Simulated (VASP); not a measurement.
VASP 6.6.1 run: LiHF$_{2}$

INCAR

```
LREAL = .FALSE.
NBANDS = 49
SIGMA = 0.02
IBRION = -1
NSW = 0
ENCUT = 520
GGA = PE
PREC = Accurate
ISMEAR = -1
NELM = 120
LASPH = .TRUE.
EDIFF = 1E-7
LWAVE = .FALSE.
LCHARG = .FALSE.
ISIF = 2
```

KPOINTS

```
KPOINTS created by Atomic Simulation Environment
0
Gamma
10 10 6
0 0 0
```

POSCAR

```
Li H  F
 1.0000000000000000
     2.5291183803999999   -1.4676188751000001   -0.2554675952000000
     2.5291183803999999    1.4676188751000001   -0.2554675952000000
    -2.9271925867999999    0.0000000000000000    4.6574027821000001
 Li  H   F
   1   1   2
Cartesian
  0.0000000000000000  0.0000000000000000 -0.0000000000000000
 -1.4635962933999997  0.0000000000000000  2.3287013910500001
 -1.3460240313582310  0.0000000000000000  3.4544340807305018
  3.4770682053582318  0.0000000000000001  0.6920335109694988
```

The recommended PBE PAW datasets give the neutral cell 18 valence electrons.

Command

```
mpirun -np 1 vasp_std
```

Q: How does this run end, and what does it give?

A: It converged. Results: gap between bands v and c on the k mesh 8.47 eV; least direct gap on the k mesh 8.69 eV; pressure 5.2 GPa; largest force 0.18 eV/Å. Band v is the last that the valence electrons fill when counted band by band, and c is the next.

OSZICAR

```
N       E                     dE             d eps       ncg     rms          rms(c)
DAV:   1     0.122216073819E+03    0.12222E+03   -0.69407E+03 16928   0.366E+02
DAV:   2    -0.151501612491E+02   -0.13737E+03   -0.12930E+03 20654   0.143E+02
DAV:   3    -0.193312675629E+02   -0.41811E+01   -0.41486E+01 20805   0.219E+01
DAV:   4    -0.193468694908E+02   -0.15602E-01   -0.15599E-01 19327   0.143E+00
DAV:   5    -0.193468977846E+02   -0.28294E-04   -0.28293E-04 20396   0.578E-02    0.654E+00
DAV:   6    -0.182041408662E+02    0.11428E+01   -0.55537E-01 18929   0.472E+00    0.206E+00
DAV:   7    -0.181775601934E+02    0.26581E-01   -0.66900E-02 20926   0.100E+00    0.132E+00
DAV:   8    -0.181783293011E+02   -0.76911E-03   -0.18324E-02 19873   0.736E-01    0.179E-01
DAV:   9    -0.181791162348E+02   -0.78693E-03   -0.20459E-03 19412   0.200E-01    0.886E-02
DAV:  10    -0.181795494294E+02   -0.43319E-03   -0.22016E-04 18958   0.698E-02    0.178E-02
DAV:  11    -0.181795804857E+02   -0.31056E-04   -0.38270E-05 20239   0.235E-02    0.165E-02
DAV:  12    -0.181795878930E+02   -0.74073E-05   -0.48410E-06 18893   0.972E-03    0.248E-03
DAV:  13    -0.181795879733E+02   -0.80304E-07   -0.20000E-07 20950   0.196E-03
   1 F= -.18179588E+02 E0= -.18179588E+02  d E =-.860953E-17
```

Standard output (part)

```
POSCAR found type information on POSCAR LiH F
 POSCAR found :  3 types and       4 ions
 LDA part: xc-table for (Slater+PW92), standard interpolation
 POSCAR, INCAR and KPOINTS ok, starting setup
 WAVECAR not read
 entering main loop
```

On sound settings PBE gives a gap of 8.47 eV on its mesh and a pressure of 5.2 GPa for the intended cell.

The VASP run behind this (4 atoms in its input) needed 2.6 min (wall time) on one MPI rank of Intel Xeon Platinum 8488C. The host was shared, so the time is rough.
